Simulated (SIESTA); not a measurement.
ZrCuSi2:

```
CELL_PARAMETERS angstrom
3.70189 0.00000 0.00000
0.00000 3.70189 0.00000
0.00000 0.00000 9.14466
ATOMIC_POSITIONS crystal
Zr 0.00000 0.50000 0.73408
Zr 0.50000 0.00000 0.26592
Cu 0.50000 0.50000 0.00000
Cu 0.00000 0.00000 0.00000
Si 0.00000 0.00000 0.50000
Si 0.50000 0.50000 0.50000
Si 0.50000 0.00000 0.82964
Si 0.00000 0.50000 0.17036
```

The cell comes from a database or a generator and needn't be the stable form of this composition.

```yaml
Program: SIESTA 5.4.2
Task: single point
Functional: PBEsol
Potentials_or_basis: PseudoDojo 0.4 standard (PBEsol files)
Basis: DZP (energy shift 0.003 Ry; two zetas on semicore shells)
Grid_cutoff: 800 Ry
Energy_shift: 0.003 Ry
k_mesh: 7 × 7 × 3
Occupations: fermi-dirac, width 0.05 eV
Spin: no spin polarisation
```

On this cell: pressure -4.3 GPa; largest force 0.114 eV/Å; band gap on the k mesh none (metal or under the smearing width).

The same run follows on a disturbed copy (atoms moved at random, drawn with an rms of 0.05 Å):

```xyz
8
Lattice="3.7019 0.0000 0.0000 0.0000 3.7019 0.0000 0.0000 0.0000 9.1447" Properties=species:S:1:pos:R:3 pbc="T T T"
Zr   -0.0334    1.8244    6.6728
Zr    1.8588   -0.0109    2.4514
Cu    1.8674    1.8694    0.0309
Cu   -0.0173   -0.0014   -0.0149
Si   -0.0143   -0.0267    4.5534
Si    1.9380    1.8023    4.5944
Si    1.8610    0.0341    7.5874
Si   -0.0095    1.8287    1.5687
```

**Question.** What does the disturbed cell give?

**Answer.** The energy (extrapolated to zero smearing) moves by +10.7 meV/atom; pressure -3.9 GPa; largest force 0.976 eV/Å; band gap on the k mesh none (metal or under the smearing width).

Forces in eV/Å, atoms in the order of the input:
```
Zr   0.584  0.353  0.697
Zr  -0.127 -0.130 -0.391
Cu  -0.212 -0.038 -0.217
Cu   0.219 -0.024  0.101
Si   0.240 -0.030  0.094
Si  -0.555  0.133 -0.311
Si  -0.345 -0.424 -0.004
Si   0.197  0.160  0.030
```

Stress tensor (GPa, compression positive):
```
-3.48  0.03  0.76
 0.03 -4.27  0.08
 0.76  0.08 -3.80
```

Caveats: short orbitals over semicore shells can move pressures by several GPa; the basis of atomic orbitals isn't converged, which shifts pressures, moduli and gaps.

Two timed runs behind this (PBEsol single point; inputs of 8 atoms) took 6.2 min of wall time each, on one thread of Intel Xeon Platinum 8488C (Sapphire Rapids). Launch command of the longer: `siesta ZrCuSi2.fdf > ZrCuSi2.out 2>&1`. The hosts were shared with other jobs, which can slow a run.
